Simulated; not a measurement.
**Relaxation of LaAl2Ge2, step by step**

Method: PBE, scalar-relativistic; no spin polarisation; PAW, 420 eV, Γ-centred 8×8×4 mesh, 0.05 eV Gaussian smearing; PAW files: the program's generated set soft_2.

The chain of runs began from a cell as deposited in COD, expanded in volume.

```yaml
crystal:
  lattice:
    - [4.3112753484, 0.0, 0.0]
    - [-2.1556376742, 3.7336739744, 0.0]
    - [0.0, 0.0, 7.0362991745]
  atoms:
    - { symbol: La, position: [0.0, 0.0, 0.0] }
    - { symbol: Al, position: [0.3333333333, 0.6666666667, 0.6387] }
    - { symbol: Al, position: [0.6666666667, 0.3333333333, 0.3613] }
    - { symbol: Ge, position: [0.3333333333, 0.6666666667, 0.27192] }
    - { symbol: Ge, position: [0.6666666667, 0.3333333333, 0.72808] }
basis:
  ecutwfc: 420
  ecutrho_ratio: 4
kpoints:
  mp_grid: { grid: [8, 8, 4] }
hamiltonian:
  xc: pbe
scf:
  occupations: { method: gaussian, width: 0.05 }
output:
  forces: true
  stress: true
  eigenvalues: true
relax:
  f_tol: 0.01
  max_steps: 60
  cell: { stress_tol: 0.04 }
```

Launched as:
```sh
dft run input.yaml --threads 4 --pin off --max-ram 8192MiB --backend cpu --events-out ev --progress --plain --runs-dir out
```

Positions (Å) and forces (eV/Å) at the first step:

```xyz
5
Lattice="4.311 0.000 0.000 -2.156 3.734 0.000 0.000 0.000 7.036" Properties=species:S:1:pos:R:3:forces:R:3 pbc="T T T"
La    0.000    0.000    0.000    0.000    0.000    0.000
Al    0.000    2.489    4.494    0.000    0.000    0.007
Al    2.156    1.245    2.542    0.000    0.000   -0.007
Ge    0.000    2.489    1.913    0.000    0.000   -0.098
Ge    2.156    1.245    5.123    0.000    0.000    0.098
```

Where does the relaxation end?

After 3 further evaluations the energy is 0.4 meV/atom lower and the largest force component 0.001 eV/Å; space group P-3m1.
```xyz
5
Lattice="4.322 0.000 0.000 -2.161 3.743 0.000 0.000 0.000 7.041" Properties=species:S:1:pos:R:3 pbc="T T T"
La    0.000    0.000    0.000
Al    0.000    2.496    4.494
Al    2.161    1.248    2.548
Ge    0.000    2.496    1.902
Ge    2.161    1.248    5.140
```

The course:

```csv
step,E − E(end) (meV/atom),largest force component (eV/Å),P (GPa),a (Å),b (Å),c (Å),accepted
1,0.43,0.098,0.45,4.311,4.311,7.036,yes
2,0.03,0.016,0.05,4.321,4.321,7.040,yes
3,0.02,0.001,-0.01,4.322,4.322,7.041,yes
4,0.00,0.001,-0.01,4.322,4.322,7.041,yes
```

Late in the path the plane-wave basis is renewed for the changed cell, which shifts energy and pressure at the same geometry (Pulay error), so rows before the renewal hold an offset.

Step 3 in full:

```xyz
5
Lattice="4.322 0.000 0.000 -2.161 3.743 0.000 0.000 0.000 7.041" Properties=species:S:1:pos:R:3:forces:R:3 pbc="T T T"
La    0.000    0.000    0.000    0.000    0.000    0.000
Al    0.000    2.496    4.494    0.000    0.000   -0.001
Al    2.161    1.248    2.548    0.000    0.000    0.001
Ge    0.000    2.496    1.902    0.000    0.000   -0.001
Ge    2.161    1.248    5.140    0.000    0.000    0.001
```

It ran for 46 s on 4 threads of Intel(R) Xeon(R) Processor @ 2.50GHz (Skylake/Cascade Lake), on a shared host, peak memory 0.54 GiB.

No spin–orbit coupling, a notable omission for heavy elements. The cell is a metal with an odd number of electrons, and spin polarisation wasn't tried.
